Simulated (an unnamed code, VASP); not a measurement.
AlAu: VASP beside the unnamed code

File INCAR:

```
PREC = Accurate
ENCUT = 520
EDIFF = 1E-7
ISMEAR = -1
SIGMA = 0.05
LREAL = F
LASPH = T
NELM = 100
ALGO = Fast
ISIF = 2
LWAVE = F
LCHARG = T
GGA = PS
LELF = T
LVHAR = T
NBANDS = 14
```

Contents of KPOINTS:

```
Automatic mesh
0
Gamma
  13 13 13
```

File POSCAR:

```
AlAu
1.0
    3.1803698749      0.0000000000      0.0000000000
    0.0000000000      3.1803698749      0.0000000000
    0.0000000000      0.0000000000      3.1803698749
Al Au
1 1
Direct
    0.0000000000      0.0000000000      0.0000000000
    0.5000000000      0.5000000000      0.5000000000
```

Input for the unnamed code:

```yaml
crystal:
  lattice:
    - [3.1803698749, 0.0, 0.0]
    - [0.0, 3.1803698749, 0.0]
    - [0.0, 0.0, 3.1803698749]
  atoms:
    - { symbol: Al, position: [0.0, 0.0, 0.0] }
    - { symbol: Au, position: [0.5, 0.5, 0.5] }
kpoints:
  mp_grid: { grid: [13, 13, 13] }
scf:
  occupations: { method: fermi_dirac, width: 0.05 }
hamiltonian:
  xc: pbesol
  pseudopotentials: { kind: all_electron, lapw: { basis_error: 0.00025 } }
output:
  forces: true
  stress: true
  eigenvalues: true
```

Change from the starting cell: functional pbesol, volume scaled by 0.96.

Alike in both runs: task single point; functional PBEsol; k mesh 13 × 13 × 13; occupations fermi-dirac, width 0.05 eV; no spin polarisation.

|  | VASP | unnamed code |
| --- | --- | --- |
| version | VASP 6.6.1 | unnamed code |
| potentials or method | VASP PAW PBE potentials, release 64 (Al, Au) | all-electron LAPW, scalar-relativistic |
| plane-wave cutoff (eV) | 520 | see its input |

The unnamed code gave:

- pressure (GPa): -0.3

Problem. Estimate VASP's values.

Solution. Pressure (GPa): -0.5.

The unnamed code ran all-electron here, so the differences hold the error of VASP's frozen core and of both bases.

Caveats: the PAW data sets were made with another functional, which shifts forces and pressure a little (VASP). Spin-orbit coupling is left out, which matters for the levels of Au.
